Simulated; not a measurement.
EuZn2P2

Computed with an electronic-structure code (plane waves, PAW, 500 eV cutoff): r²SCAN, scalar-relativistic, collinear spin, 8×8×4 k-mesh, Gaussian smearing of 0.05 eV; PAW files: the program's generated set soft_2.

```yaml
crystal:
  lattice:
    - [4.05817, 0.00000, 0.00000]
    - [-2.02909, 3.51448, 0.00000]
    - [0.00000, 0.00000, 6.89145]
  atoms:
    - { symbol: Eu, position: [0.00000, 0.00000, 0.00000] }
    - { symbol: P, position: [0.66667, 0.33333, 0.73047] }
    - { symbol: P, position: [0.33333, 0.66667, 0.26953] }
    - { symbol: Zn, position: [0.66667, 0.33333, 0.36654] }
    - { symbol: Zn, position: [0.33333, 0.66667, 0.63346] }
```

The chain of runs began from a structure of the Materials Project database, expanded in volume; all values here are this work's own. Such entries can be computed or ordered models and not known phases.

Magnetic state: ferromagnetic, site spin moments Eu 6.79 μB.

The run above is the reference. The same cell was run again with other input settings; several of them aren't fit for production, so the rows show the settings' effect and aren't properties of the material.

| keys changed | outcome | ΔE (meV/atom) | P (GPa) | gap on the mesh (eV) | cell moment (μB) | largest force component (eV/Å) | SCF iterations | rough core-seconds | new warnings |
| --- | --- | --- | --- | --- | --- | --- | --- | --- | --- |
| none (reference) | converged | 0.0 | 0.0 | metal | 7.00 | 0.008 | – | – | – |
| hamiltonian.xc: "r2scan" → "revpbe" | converged | – | 2.7 | metal | 7.00 | 0.214 | 13 | 40 | – |
| scf.occupations.method: "gaussian" → "methfessel_paxton"; scf.occupations.width: 0.05 → 0.2; scf.lower_state_search: "light" | converged | 0.7 | 0.0 | metal | 7.00 | 0.018 | 23 | 90 | – |
| basis.xc_grid: 3; scf.mixing.preconditioner: "ldos"; hamiltonian.pseudopotentials: {"kind": "nc", "accuracy": "standard"} | refused | – | – | – | – | – | 0 | 0.1 | – |
| scf.eigensolver.kind: "davidson" | converged | 0.0 | 0.0 | metal | 7.00 | 0.008 | 21 | 90 | – |
| accuracy: "high" | converged | 0.0 | 0.0 | metal | 7.00 | 0.008 | 24 | 100 | – |

ΔE is the energy with the smearing extrapolated to zero. It is left out where the change alters the Hamiltonian or the spin treatment. The varied runs start from atomic densities (corrected by the program's trained start where that serves), with the default search for lower states unless a row changes it, while the reference went on from a saved state, so a magnet may end in another state whatever the setting.

What happens with these changes: accuracy: "low"; kpoints.mp_grid.grid: [8, 8, 4] → [10, 10, 5]; basis.ecutwfc: 500 → "450 eV"?

outcome converged, ΔE (meV/atom) 1.2, P (GPa) 0.0, gap on the mesh (eV) metal, cell moment (μB) 7.00, largest force component (eV/Å) 0.009, SCF iterations 20, rough core-seconds 100, new warnings cutoff below recommended.

What happens with these changes: basis.ecutwfc: 500 → "800 eV"?

outcome converged, ΔE (meV/atom) -1.2, P (GPa) 0.0, gap on the mesh (eV) metal, cell moment (μB) 7.00, largest force component (eV/Å) 0.008, SCF iterations 21, rough core-seconds 120.

2 further runs (cut off, refused for memory, with changed atoms or starts, or in doubt) are left out.

Of the reference: Semilocal functionals without a Hubbard U often give a metal, as here, for f-electron compounds that are insulators. No spin–orbit coupling, a notable omission for heavy elements. The run wasn't fully tested for a lower electronic state. Site moments are of spin, integrated over atomic spheres. No antiparallel order was tried.

Hardware used for the timed runs behind this: 4 threads of Arm Neoverse V2. The hosts were shared with other jobs. The program was a development build.
